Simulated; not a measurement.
Runs of the program on Zr. The structure is hexagonal, space group P6_3/mmc (No. 194). Conventional cell: a = 3.232 Å, b = 3.232 Å, c = 5.147 Å, α = 90.00°, β = 90.00°, γ = 120.00°. Around Zr (site symmetry -6m2) lie 12 Zr at 3.18 to 3.23 Å.

```tsv
task	level	spin	cell	k mesh	points for each segment of the path	mesh quality	gap on the mesh (eV)	pressure (GPa)	relaxed volume (Å³/atom)
band structure	PBEsol	off	as given	9 × 9 × 5	14	not flagged	none	(a)	-
band structure	LDA	SOC, no magnetisation	as given	7 × 7 × 4	14	not flagged	none	-6.0	-
relaxation of cell and atoms	HSE06	off	relaxed	5 × 5 × 3	-	coarse	none	0.0	(b)
relaxation of cell and atoms	RPBE+D3(BJ)	off	relaxed	9 × 9 × 5	-	not flagged	-	0.0	17.42
band structure	PBEsol	SOC, no magnetisation	as given	7 × 7 × 4	14	not flagged	none	-3.2	-
```

Alike in all rows: potentials or basis built-in PAW; cutoff (eV) 420; smearing fermi-dirac 0.05 eV.

Problem. Fill in the values left out.

Solution. (a) -3.3; (b) 23.39.

Caveats: some runs use coarse meshes; the PAW data sets come from PBE, with cores solved anew for the run's functional, which leaves a small shift of forces and pressure; the plane-wave basis is chosen anew once the cell has moved, so the energies of steps on either side of that aren't comparable (some runs); the volume moved by over 15 % (some runs); the volume moved by -25 % from the deposited cell, more than functionals usually miss (some runs).

A k mesh can miss the band edges, and rows without SOC leave out spin-orbit coupling on Zr.

A gap of «none» marks a metal or a gap under the smearing width.

Runs at the PBE level aren't shown here.

Wall-clock times with 2 atoms in the input: PBEsol band structure, 3.7 s; RPBE+D3(BJ) cell relaxation, 10 s; LDA band structure with spin-orbit coupling, 18 s; PBEsol band structure with spin-orbit coupling, 29 s; HSE06 cell relaxation, 1.9 min. They ran on 2 threads of Intel Xeon at 2.5 GHz (Skylake/Cascade Lake). The times give a sense of scale, and aren't a controlled comparison. The hosts were shared with other jobs. The program was a development build.
